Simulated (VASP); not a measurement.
TlCl, 2 atoms in the cell. The structure is cubic, space group Fm-3m (No. 225). The conventional cell has a = 6.371 Å, b = 6.371 Å, c = 6.371 Å, α = 90.00°, β = 90.00°, γ = 90.00°. Tl (site symmetry m-3m) has 6 Cl at 3.19 Å as nearest neighbours. Cl (site symmetry m-3m) has 6 Tl at 3.19 Å as nearest neighbours. The cell comes from a database or a generator and needn't be the stable form of this composition. The cell isn't the ideal one: strained and moved within the space group.

| Quantity | Value |
| --- | --- |
| Program | VASP 6.6.1 |
| Task | single point |
| Functional | PBE |
| Potentials or basis | VASP PAW PBE potentials, release 64 (Tl_d, Cl) |
| Cutoff | 520 eV |
| k mesh | 8 × 8 × 8 |
| Occupations | gaussian, width 0.02 eV |
| Spin | no spin polarisation |
| Dipole correction | no |
| Further INCAR settings | ALGO = Fast; EDIFF = 1e-06; NBANDS = 17 |

Potentials or basis: VASP PAW PBE potentials, release 64 (Tl_d, Cl).

The run is started by

```sh
$ cat potpaw_PBE.64/Tl_d/POTCAR potpaw_PBE.64/Cl/POTCAR > POTCAR
$ mpirun -np 1 vasp_std > vasp.out
```

Hardware: 1 thread of Intel(R) Xeon(R) Platinum 8375C CPU @ 2.90GHz (Ice Lake) (shared host).

Q: How long does it take, and how much memory?

A: Wall time 72 s on 1 thread of Intel(R) Xeon(R) Platinum 8375C CPU @ 2.90GHz (Ice Lake), with other jobs on the host, peak memory 0.22 GiB. Counts: scf iterations 15, k points 29.
